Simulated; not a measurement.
**Compressing OsRu**

All numbers below come from DFT PBEsol, scalar-relativistic, plane waves, PAW. Settings: 420 eV cutoff, 18×18×10 k-mesh, Gaussian smearing of 0.10 eV, no spin polarisation.

Reference structure (relaxed):

```yaml
crystal:
  lattice:
    - [2.70783, 0.00000, 0.00000]
    - [-1.35391, 2.34505, 0.00000]
    - [0.00000, 0.00000, 4.28593]
  atoms:
    - { symbol: Ru, position: [0.33333, 0.66667, 0.00000] }
    - { symbol: Os, position: [0.66667, 0.33333, 0.50000] }
```

Cell and atoms are relaxed at each pressure within the symmetry of the start, at zero temperature, so transitions that lower the symmetry aren't seen. The k-mesh given is that at zero pressure and may differ at others. a, b and c are the lengths of the cell vectors above.

Spin–orbit coupling is left out, which can shift energies with elements as heavy as these.

| P (GPa) | V (Å³/atom) | V/V0 | a (Å) | b (Å) | c (Å) |
| --- | --- | --- | --- | --- | --- |
| -1 | 13.64 | 1.003 | 2.710 | 2.710 | 4.289 |
| 0 | 13.61 | 1.000 | 2.708 | 2.708 | 4.286 |
| 1 | 13.58 | 0.998 | 2.706 | 2.706 | 4.283 |
| 4 | 13.47 | 0.990 | 2.698 | 2.698 | 4.273 |
| 12 | 13.22 | 0.972 | 2.681 | 2.681 | 4.248 |
| 25 | 12.87 | 0.945 | 2.656 | 2.656 | 4.213 |
| 50 | 12.30 | 0.904 | 2.615 | 2.615 | 4.155 |
| 90 | 11.61 | 0.853 | 2.563 | 2.563 | 4.080 |

What bulk modulus and pressure derivative fit these points?

A third-order Birch–Murnaghan fit gives B0 = 392 GPa and B0' = 4.6.

Which cell vector or vectors give way most up to 90 GPa?

a and b: the changes are a -5.3 %, b -5.3 %, c -4.8 %.

Cost: 8 of the runs behind this (inputs of 2 atoms) needed 47 to 92 s of wall time each (median 73 s), on one thread (processor not recorded). Of these: PBEsol cell relaxation, 66 s. The program was a development build.
